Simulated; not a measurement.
What a change of settings does to a run on YTe

The cell is the one relaxed in the Materials Project (mp-1708), not relaxed further here; entries there can be hypothetical. The listed cell was then made from it by scaling, straining or moving an atom.

First run: DFT, PBEsol, PAW with the program's default frozen-core files, scalar-relativistic.

Command: `dft run input.yaml --threads 1 --pin off --max-ram 2048MiB --backend cpu --events-out ev --progress --plain --runs-dir out` The run took 3.4 s on 1 thread of Intel(R) Xeon(R) 6975P-C (Granite Rapids), with other jobs on the host, peak memory 0.48 GiB.

```yaml
crystal:
  lattice:
    - [0.0, 3.1407516226, 3.1407516226]
    - [3.1407516226, 0.0, 3.1407516226]
    - [3.1407516226, 3.1407516226, 0.0]
  atoms:
    - { symbol: "Y", position: [0.0, 0.0, 0.0] }
    - { symbol: Te, position: [0.5, 0.5, 0.5] }
kpoints:
  mp_grid: { grid: [9, 9, 9] }
scf:
  occupations: { method: fermi_dirac, width: 0.08 }
hamiltonian:
  xc: pbesol
  pseudopotentials: { kind: paw }
output:
  forces: true
  stress: true
  eigenvalues: true
  efg: { contact_densities: true }
  write_density: true
  write_potential: true
  elf: true
  volumetric_format: npy
```

Result: converged; pressure -5.42 GPa; 7 SCF iterations.

Spin polarisation is left out, and whether a magnetic state lies lower isn't shown here.

Spin–orbit coupling is left out, though it moves levels of the heavy atoms by tenths of an eV or more.

The input is then changed:

```diff
@@ -8,5 +8,5 @@
     - { symbol: Te, position: [0.5, 0.5, 0.5] }
 kpoints:
-  mp_grid: { grid: [9, 9, 9] }
+  mp_grid: { grid: [6, 6, 6] }
 scf:
   occupations: { method: fermi_dirac, width: 0.08 }
@@ -19,7 +19,3 @@
   eigenvalues: true
   efg: { contact_densities: true }
-  write_density: true
-  write_potential: true
-  elf: true
-  volumetric_format: npy
```

(1) Predict the outcome of the changed run.

Answers

(1) It converged; energy at zero smearing -0.1 meV/atom from the first run; pressure -5.40 GPa; 7 SCF iterations.
